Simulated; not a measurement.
# TaF3 (Pm-3m): further runs

The runs below take TaF3 through single point, equation of state, with PBEsol.

All numbers are computed with an electronic-structure code; they aren't measurements. Logs are shortened: lines on timing, memory, paths and dates and some standing lists are left out, and cuts for length are marked.

**1. The crystal as given**

It takes space group Pm-3m (No. 221, cubic). The conventional cell has a = 3.901 Å, b = 3.901 Å, c = 3.901 Å, α = 90.00°, β = 90.00°, γ = 90.00°. Around Ta (site symmetry m-3m) lie 6 F at 1.95 Å. F (site symmetry 4/mmm) has 2 Ta at 1.95 Å as nearest neighbours.

**2. Single point, PBEsol, 13.95 Å³/atom (volume scaled by 0.94)**

File input.yaml:

```yaml
crystal:
  lattice:
    - [3.8215613273, 0.0, 0.0]
    - [0.0, 3.8215613273, 0.0]
    - [0.0, 0.0, 3.8215613273]
  atoms:
    - { symbol: Ta, position: [0.0, 0.0, 0.0] }
    - { symbol: F, position: [0.0, 0.0, 0.5] }
    - { symbol: F, position: [0.0, 0.5, 0.0] }
    - { symbol: F, position: [0.5, 0.0, 0.0] }
hamiltonian:
  xc: pbesol
  pseudopotentials: { kind: paw }
kpoints:
  mp_grid: { grid: [7, 7, 7] }
scf:
  occupations: { method: fermi_dirac, width: 0.05 }
output:
  forces: true
  stress: true
  eigenvalues: true
  write_density: true
  write_potential: true
  elf: true
  volumetric_format: npy
```

Potentials or basis: built-in PAW.

Launch:

```bash
> dft run input.yaml --threads 2 --pin off --max-ram 5632MiB --backend cpu --events-out ev --progress --plain --runs-dir out
```

The log of the run:

```text
Warning: RAYON_NUM_THREADS=2 ignored (pool sized by the plan → 2); use --threads N
Engine: dft, x86_64-unknown-linux-gnu
Pseudopotentials: kind: paw
Pseudopotential: Ta, paw, valence charge 13, recommended cutoff 420 eV (normal), Ta.paw
Pseudopotential: F, paw, valence charge 7, recommended cutoff 420 eV (normal), F.paw
Functional definition: PBEsol
  exchange = pbesol_x
  correlation = pbesol_c
Crystal: 4 atoms, lattice volume = 55.811 Å³
Basis set: ecut = 420 eV, 1045 PW (Γ), exchange–correlation on 54×54×54 points (8 copies of the dense FFT grid, shifted against one another)
Bands: 21, of which v1, the nominal top of the filled ones, is band 17 counted from 1 (16 counted from 0)
Symmetry: 48 space group operations
Space group: Pm-3m (ITA 221), of the structure as read, at distance tolerance 3.8e-5 Å
k-points: 20 of 343
Non-local potential: Ta, projectors of the file, l = 0: 3, l = 1: 2, l = 2: 2, l = 3: 1
Non-local potential: F, projectors of the file, l = 0: 2, l = 1: 2, l = 2: 1
PAW form: soft (Blöchl's): semilocal exchange-correlation on the pseudo side does not see the compensation charge
PAW frozen core: Ta, regenerated for the run's functional, and the local potential with it (the file was generated under x = pbe(κ = 0.804, μ = 0.2195149727645171), c = pbe(β = 0.06672455060314922))
PAW frozen core: F, regenerated for the run's functional, and the local potential with it (the file was generated under x = pbe(κ = 0.804, μ = 0.2195149727645171), c = pbe(β = 0.06672455060314922))
PAW one-centre angular grid: Ta, 590 points (default); XC on 64 Gauss nodes
PAW one-centre angular grid: F, 110 points (default); XC on 64 Gauss nodes
Initial density: superposition of atomic densities (neutral atoms: chi_scale 0, normalization atom), corrected by the library's trained network
Initial wavefunctions: pseudopotential atomic-orbital guess
Functional: x = pbesol(κ = 0.804, μ = 0.12345679012345678), c = pbesol(β = 0.046)
SCF iter   1: F=—  HF=-12207.855497 eV  |F-HF|=—  |Δ(HF+E_count)|=         —  Δρ=1.60e-2  dr2=8.35e-2  ethr=1.77e-3  ⟨swp⟩=6.0  Hψ=2031  notcnv=0
preconditioner: auto → LDOS  [metal: Δε(μ)=0.016 eV  Ē_g=11.530 eV  σ=0.050 eV  W_gap=0.08  n_scr=18 (ndim 8)  ℏωp=22.2 eV  f_vac=0.243  D(μ)=4.22/eV (n_scr^D=56)  β→1.0]
SCF iter   2: F=—  HF=-12207.835919 eV  |F-HF|=—  |Δ(HF+E_count)|=   1.96e-2  Δρ=6.72e-3  dr2=1.43e-2  ethr=2.46e-4  ⟨swp⟩=2.0  Hψ=907  notcnv=0  defer=1
SCF iter   3: F=—  HF=-12207.833944 eV  |F-HF|=—  |Δ(HF+E_count)|=   1.98e-3  Δρ=2.51e-3  dr2=3.24e-3  ethr=4.21e-5  ⟨swp⟩=2.0  Hψ=701  notcnv=0  defer=1
SCF iter   4: F=—  HF=-12207.833594 eV  |F-HF|=—  |Δ(HF+E_count)|=   3.50e-4  Δρ=4.55e-4  dr2=1.47e-4  ethr=9.52e-6  ⟨swp⟩=2.0  Hψ=688  notcnv=0  defer=1
SCF iter   5: F=—  HF=-12207.833629 eV  |F-HF|=—  |Δ(HF+E_count)|=   3.52e-5  Δρ=1.06e-4  dr2=1.56e-5  ethr=4.33e-7  ⟨swp⟩=2.4  Hψ=712  notcnv=0  defer=1
SCF iter   6: F=—  HF=-12207.832746 eV  |F-HF|=—  |Δ(HF+E_count)|=   8.83e-4  Δρ=7.87e-5  dr2=4.74e-6  ethr=4.59e-8  ⟨swp⟩=2.1  Hψ=742  notcnv=0  defer=1
SCF iter   7: F=—  HF=-12207.832748 eV  |F-HF|=—  |Δ(HF+E_count)|=   1.36e-6  Δρ=1.80e-5  dr2=1.82e-7  ethr=1.39e-8  ⟨swp⟩=2.4  Hψ=675  notcnv=0  defer=1
SCF iter   8: F=-12207.832748 eV  HF=-12207.832748 eV  |F-HF|=1.64e-9  |Δ(HF+E_count)|=   2.07e-8  Δρ=3.63e-6  dr2=2.74e-9  ethr=2.94e-10  ⟨swp⟩=9.5  Hψ=2898  notcnv=0
SCF 1 converged in 8 iterations: F = -12207.832748 eV  dr2 = 2.74e-9
SCF converged after 8 iterations
Free energy (F): -12207.832748 eV
Harris-Foulkes:  -12207.832748 eV  (|F-HF|=1.64e-9)
Internal energy: -12207.801456 eV  (E = F + TS)
E sigma→0 (E₀):  -12207.817102 eV
Entropy (-TS):   -0.031292 eV (-7.823 meV/atom)
Fermi energy:    11.010935 eV
--- Per-component energies (eV) ---
  E_band       = -353.379677
  E_kinetic    = 1001.131058
  E_local      = -3289.287350  (includes V_loc(G=0)·N_el)
  E_nonlocal   = 242.733897
  E_hartree    = 1259.104511
  E_xc         = -453.769883
  E_vxc        = -509.174461  (∫ρ·V_xc dr)
  E_paw        = -8857.554022  (= ΣΔE_a)
  E_vpaw       = -316.999161  (= ΣTr[D̂ρ^β])
  E_aug_tail   = 0.006197  (compensation charges beyond the density's cutoff)
  E_ewald      = -2110.506837
  E_core_change = 0.340974  (= ΣΔE_core)
  E_smearing   = -0.031292  (= −TS)
  E_closure    = 0.000000  (closes the sum)
  Σ components = -12207.832748   (vs F -12207.832748, Δ=0.00e0)
--- Forces (eV/Å), atoms counted from 1 ---
  atom   1  Ta    -0.00000000     0.00000000     0.00000000
  atom   2  F      0.00000000     0.00000000    -0.00000000
  atom   3  F      0.00000000    -0.00000000    -0.00000000
  atom   4  F      0.00000000    -0.00000000    -0.00000000
  max |Σ_I F_I| component: 2.95e-29 eV/Å
--- Stress (GPa, compression-positive) ---
       34.507366       0.000000       0.000000
        0.000000      34.507366       0.000000
       -0.000000       0.000000      34.507366
  P = ⅓ Tr σ = 34.5074 GPa (345.074 kbar)
--- Band table (eV; the first three rows and the last of 20) ---
  k-point 0: bands = ["-59.0439", "-26.0447", "-26.0447", "-26.0447", "-18.4277", "-18.1207", "-18.1207", "0.5708", "0.5708", "0.5708", "1.3973", "1.3973", "1.3973", "1.5343", "1.5343", "1.5343", "9.6172", "9.6172", "9.6172", "10.3317", "14.0055"]
  k-point 1: bands = ["-59.0436", "-26.1482", "-26.0432", "-26.0432", "-18.3636", "-18.1192", "-17.8959", "0.1990", "0.5660", "0.5660", "1.1363", "1.2811", "1.2811", "1.3651", "1.5106", "1.5106", "9.6356", "9.9589", "9.9589", "10.6515", "14.0344"]
  k-point 2: bands = ["-59.0427", "-26.3637", "-26.0396", "-26.0396", "-18.3267", "-18.1156", "-17.2678", "-1.0371", "0.5445", "0.5445", "0.8051", "1.0178", "1.0178", "1.2981", "1.5029", "1.5029", "9.6777", "10.7278", "10.7278", "11.4779", "14.0966"]
  k-point 19: bands = ["-59.0379", "-26.5048", "-26.5042", "-26.5042", "-16.7168", "-16.7000", "-16.7000", "-2.1062", "-2.1062", "-1.8897", "-0.8788", "-0.8579", "-0.8579", "2.0686", "2.0686", "2.0872", "12.8118", "12.8814", "12.8814", "14.4623", "17.4475"]
```

v_z.tsv:

```text
# z_ang	v_es[eV]	v_tot[eV]
# format = dft-planar-average/11
# xc	pbesol
# density_cutoff_ev	1680
# datasets	Ta=:simpson_from_first_knot:soft:shift=-1016877	F=:simpson_from_first_knot:soft:shift=-301354
# lattice	3.821561327	0.000000000	0.000000000
# lattice	0.000000000	3.821561327	0.000000000
# lattice	0.000000000	0.000000000	3.821561327
# sites	4
# site	73	0.000000000	0.000000000	0.000000000
# site	9	0.000000000	0.000000000	1.910780664
# site	9	0.000000000	1.910780664	0.000000000
# site	9	1.910780664	0.000000000	0.000000000
0.000000	-9.373145e0	-2.444002e1
0.141539	-8.530115e0	-2.335379e1
0.283079	-6.008474e0	-2.013684e1
0.424618	-2.364258e0	-1.534479e1
0.566157	1.752645e0	-9.762006e0
0.707697	5.176047e0	-4.748641e0
[... 19 lines left out ...]
3.538483	-6.008474e0	-2.013684e1
3.680022	-8.530115e0	-2.335379e1
```

Run time: 3.9 s. Hardware: 2 threads of Intel Xeon at 2.50GHz (Skylake/Cascade Lake), shared host; peak memory 0.34 GiB.

What came out:

* Free energy: -12207.8327 eV
* Pressure: 34.5 GPa
* Band gap on the k mesh: none (metal or under the smearing width)

Caveat: the pressure holds a Pulay correction of +0.6 GPa for the finite cutoff; the PAW data sets come from PBE, with cores solved anew for the run's functional, which leaves a small shift of forces and pressure.

**3. Single point, PBEsol, 14.25 Å³/atom (volume scaled by 0.96)**

input.yaml: that of step 2 with these lines changed.

```diff
@@ -2,5 +2,5 @@
   lattice:
-    - [3.8215613273, 0.0, 0.0]
-    - [0.0, 3.8215613273, 0.0]
-    - [0.0, 0.0, 3.8215613273]
+    - [3.8484746178, 0.0, 0.0]
+    - [0.0, 3.8484746178, 0.0]
+    - [0.0, 0.0, 3.8484746178]
   atoms:
@@ -21,5 +21 @@
   eigenvalues: true
-  write_density: true
-  write_potential: true
-  elf: true
-  volumetric_format: npy
```

Potentials or basis: built-in PAW.

Launch:

```bash
> dft run input.yaml --threads 2 --pin off --max-ram 5632MiB --backend cpu --events-out ev --progress --plain --runs-dir out
```

Wall time 4.3 s (2 threads of Intel Xeon at 2.50GHz (Skylake/Cascade Lake), shared host); peak memory 0.33 GiB.

Results (log left out):

```
Free energy            : -12208.0693 eV
Pressure               : 29.4 GPa
Band gap on the k mesh : none (metal or under the smearing width)
```

Caveat: the pressure holds a Pulay correction of +0.6 GPa for the finite cutoff; the PAW data sets come from PBE, with cores solved anew for the run's functional, which leaves a small shift of forces and pressure.

**4. Single point, PBEsol, 14.55 Å³/atom (volume scaled by 0.98)**

input.yaml: that of step 3 with these lines changed.

```diff
@@ -2,5 +2,5 @@
   lattice:
-    - [3.8484746178, 0.0, 0.0]
-    - [0.0, 3.8484746178, 0.0]
-    - [0.0, 0.0, 3.8484746178]
+    - [3.8750166607, 0.0, 0.0]
+    - [0.0, 3.8750166607, 0.0]
+    - [0.0, 0.0, 3.8750166607]
   atoms:
```

Launch:

```bash
> dft run input.yaml --threads 2 --pin off --max-ram 5632MiB --backend cpu --events-out ev --progress --plain --runs-dir out
```

Wall time 3.9 s (2 threads of Intel Xeon at 2.50GHz (Skylake/Cascade Lake), shared host); peak memory 0.34 GiB.

The run converged. Its results:

* Free energy: -12208.2703 eV
* Pressure: 24.8 GPa
* Band gap on the k mesh: none (metal or under the smearing width)

Caveat: the pressure holds a Pulay correction of +0.6 GPa for the finite cutoff; the PAW data sets come from PBE, with cores solved anew for the run's functional, which leaves a small shift of forces and pressure.

**5. Single point, PBEsol, 14.84 Å³/atom**

input.yaml: that of step 4 with these lines changed.

```diff
@@ -2,5 +2,5 @@
   lattice:
-    - [3.8750166607, 0.0, 0.0]
-    - [0.0, 3.8750166607, 0.0]
-    - [0.0, 0.0, 3.8750166607]
+    - [3.9012, 0.0, 0.0]
+    - [0.0, 3.9012, 0.0]
+    - [0.0, 0.0, 3.9012]
   atoms:
```

Launch:

```bash
> dft run input.yaml --threads 2 --pin off --max-ram 5632MiB --backend cpu --events-out ev --progress --plain --runs-dir out
```

Wall time 3.3 s (2 threads of Intel Xeon at 2.50GHz (Skylake/Cascade Lake), shared host); peak memory 0.34 GiB.

The run converged. Its results:

```yaml
Free_energy: -12208.4383 eV
Pressure: 20.6 GPa
Band_gap_on_the_k_mesh: none (metal or under the smearing width)
```

Caveat: the pressure holds a Pulay correction of +0.6 GPa for the finite cutoff; the PAW data sets come from PBE, with cores solved anew for the run's functional, which leaves a small shift of forces and pressure.

**6. Single point, PBEsol, 15.14 Å³/atom (volume scaled by 1.02)**

input.yaml: that of step 5 with these lines changed.

```diff
@@ -2,5 +2,5 @@
   lattice:
-    - [3.9012, 0.0, 0.0]
-    - [0.0, 3.9012, 0.0]
-    - [0.0, 0.0, 3.9012]
+    - [3.9270365145, 0.0, 0.0]
+    - [0.0, 3.9270365145, 0.0]
+    - [0.0, 0.0, 3.9270365145]
   atoms:
```

Potentials or basis: built-in PAW.

Launch:

```bash
> dft run input.yaml --threads 2 --pin off --max-ram 5632MiB --backend cpu --events-out ev --progress --plain --runs-dir out
```

Run time: 3.6 s. Hardware: 2 threads of Intel Xeon at 2.50GHz (Skylake/Cascade Lake), shared host; peak memory 0.34 GiB.

Results (log left out):

- Free energy: -12208.5766 eV
- Pressure: 16.7 GPa
- Band gap on the k mesh: none (metal or under the smearing width)

Caveat: the pressure holds a Pulay correction of +0.6 GPa for the finite cutoff; the PAW data sets come from PBE, with cores solved anew for the run's functional, which leaves a small shift of forces and pressure.

**7. Single point, PBEsol, 15.44 Å³/atom (volume scaled by 1.04)**

input.yaml: that of step 6 with these lines changed.

```diff
@@ -2,5 +2,5 @@
   lattice:
-    - [3.9270365145, 0.0, 0.0]
-    - [0.0, 3.9270365145, 0.0]
-    - [0.0, 0.0, 3.9270365145]
+    - [3.9525374662, 0.0, 0.0]
+    - [0.0, 3.9525374662, 0.0]
+    - [0.0, 0.0, 3.9525374662]
   atoms:
```

Launch:

```bash
> dft run input.yaml --threads 2 --pin off --max-ram 5632MiB --backend cpu --events-out ev --progress --plain --runs-dir out
```

Wall time 2.9 s (2 threads of Intel Xeon at 2.50GHz (Skylake/Cascade Lake), shared host); peak memory 0.34 GiB.

The run converged. Its results:

| Item | Value |
| --- | --- |
| Free energy | -12208.6873 eV |
| Pressure | 13.3 GPa |
| Band gap on the k mesh | none (metal or under the smearing width) |

Caveat: the pressure holds a Pulay correction of +0.6 GPa for the finite cutoff; the PAW data sets come from PBE, with cores solved anew for the run's functional, which leaves a small shift of forces and pressure.

**8. Single point, PBEsol, 15.73 Å³/atom (volume scaled by 1.06)**

input.yaml: that of step 7 with these lines changed.

```diff
@@ -2,5 +2,5 @@
   lattice:
-    - [3.9525374662, 0.0, 0.0]
-    - [0.0, 3.9525374662, 0.0]
-    - [0.0, 0.0, 3.9525374662]
+    - [3.9777135428, 0.0, 0.0]
+    - [0.0, 3.9777135428, 0.0]
+    - [0.0, 0.0, 3.9777135428]
   atoms:
@@ -21 +21,5 @@
   eigenvalues: true
+  write_density: true
+  write_potential: true
+  elf: true
+  volumetric_format: npy
```

Launch:

```bash
> dft run input.yaml --threads 2 --pin off --max-ram 5632MiB --backend cpu --events-out ev --progress --plain --runs-dir out
```

Run time: 4.2 s. Hardware: 2 threads of Intel Xeon at 2.50GHz (Skylake/Cascade Lake), shared host; peak memory 0.35 GiB.

Results (log left out):

```
Free energy            : -12208.7737 eV
Pressure               : 10.1 GPa
Band gap on the k mesh : none (metal or under the smearing width)
```

Caveat: the pressure holds a Pulay correction of +0.6 GPa for the finite cutoff; the PAW data sets come from PBE, with cores solved anew for the run's functional, which leaves a small shift of forces and pressure.

**9. Equation of state, PBEsol**

Potentials or basis: built-in PAW.

This step only gathers the single runs of the series.

Results:

* Equilibrium volume: 16.89 Å³/atom (rough: see the caveat)
* Bulk modulus: 123 GPa (rough)

Energy against volume, from the lowest point:
| volume (Å³/atom) | energy (meV/atom) |
| --- | --- |
| 13.953 | 235.24 |
| 14.250 | 176.11 |
| 14.547 | 125.86 |
| 14.843 | 83.86 |
| 15.140 | 49.27 |
| 15.437 | 21.62 |
| 15.734 | 0.00 |

Caveat: the minimum lies near or beyond the end of the volumes run. Spin-orbit coupling is left out, which matters for the levels of Ta.
